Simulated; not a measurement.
## Na$_{3}$MoO$_{3}$F$_{3}$: relaxation

Launch command:

```bash
dft run input.yaml --threads 2 --pin off --max-ram 4096MiB --backend cpu --events-out ev --progress --plain --runs-dir out
```

Input:

```yaml
crystal:
  lattice:
    - [5.87390468, 0.0, 0.0]
    - [3.14150968, 4.96323715, 0.0]
    - [3.14150968, 1.72949053, 4.65215504]
  atoms:
    - { symbol: Na, position: [0.7725, 0.7725, 0.7725] }
    - { symbol: F, position: [0.6474, 0.1754, 0.868] }
    - { symbol: F, position: [0.868, 0.6474, 0.1754] }
    - { symbol: F, position: [0.1754, 0.868, 0.6474] }
    - { symbol: O, position: [0.3081, 0.7458, 0.0994] }
    - { symbol: O, position: [0.0994, 0.3081, 0.7458] }
    - { symbol: O, position: [0.7458, 0.0994, 0.3081] }
    - { symbol: Mo, position: [0.0, 0.0, 0.0], spin: 2.0 }
    - { symbol: Na, position: [0.2651, 0.2651, 0.2651] }
    - { symbol: Na, position: [0.49, 0.49, 0.49] }
kpoints:
  mp_grid: { grid: [4, 4, 4], shift: [0, 0, 0] }
magnetization:
  spin_polarized: true
scf:
  occupations: { method: fermi_dirac }
  lower_state_search: "off"
hamiltonian:
  pseudopotentials: { kind: paw }
  xc: pbe
basis:
  ecutwfc: 420
  fft_grid_basis: typed
relax:
  max_steps: 80
  f_tol: 0.03
output:
  forces: true
  stress: true
  eigenvalues: true
  bader: false
  populations: true
  elf: true
  write_potential: true
  volumetric_format: npy
  dos:
    e_range: [-12, 8]
    de: 0.05
    projected: { site_lists: { F: [F], Mo: [Mo], Na: [Na], O: [O] } }
  write_density: true
checkpoint:
  read: saved_state
```

Origin of the cell: a database entry, scaled a little.

The smearing width isn't typed, so it takes its default of 0.1 eV.

The saved state is a converged single point of the same cell.

Steps:

```csv
step,ΔF (meV/atom),max force component (eV/Å),SCF iterations,step was
1,0.0,0.563,12,accepted
2,-1.5,0.226,5,accepted
3,-1.8,0.042,6,accepted
4,-1.8,0.053,8,accepted
5,-1.9,0.008,6,accepted
```

Before:

Space group R3 (No. 146); the run's cell has a = 5.874 Å, b = 5.874 Å, c = 5.874 Å, α = 57.67°, β = 57.67°, γ = 57.67°. Shortest distances: Mo–O 1.78 Å, F–Mo 2.13 Å, F–Na 2.28 Å, Na–O 2.38 Å, F–F 2.60 Å, F–O 2.70 Å.

The relaxed structure.

Space group R3 (No. 146); the run's cell has a = 5.874 Å, b = 5.874 Å, c = 5.874 Å, α = 57.67°, β = 57.67°, γ = 57.67°. Shortest distances: Mo–O 1.76 Å, F–Mo 2.14 Å, F–Na 2.27 Å, Na–O 2.37 Å, F–F 2.62 Å, F–O 2.70 Å.

```yaml
crystal:
  lattice:
    - [5.87391, 0.00000, 0.00000]
    - [3.14151, 4.96323, 0.00000]
    - [3.14151, 1.72949, 4.65216]
  atoms:
    - { symbol: Na, position: [0.77218, 0.77218, 0.77218] }
    - { symbol: F, position: [0.64214, 0.17443, 0.87181] }
    - { symbol: F, position: [0.87181, 0.64214, 0.17443] }
    - { symbol: F, position: [0.17443, 0.87181, 0.64214] }
    - { symbol: O, position: [0.30840, 0.74870, 0.09318] }
    - { symbol: O, position: [0.09318, 0.30840, 0.74870] }
    - { symbol: O, position: [0.74870, 0.09318, 0.30840] }
    - { symbol: Mo, position: [0.99957, 0.99957, 0.99957] }
    - { symbol: Na, position: [0.27040, 0.27040, 0.27040] }
    - { symbol: Na, position: [0.49088, 0.49088, 0.49088] }
```

```
Free energy lowered by  : 1.9 meV/atom
Final pressure          : 1.08 GPa
Relaxation steps listed : 5
Gap on the mesh         : 3.97 eV
```

Caveats: a starting moment was lost; the SCF threshold is looser than advised for a stress; the relaxation held the start's symmetry, so the end may be a saddle point.

It ran for 54 s on 2 threads of Arm Neoverse V2, with other jobs on the host, peak memory 0.48 GiB, from a saved density.
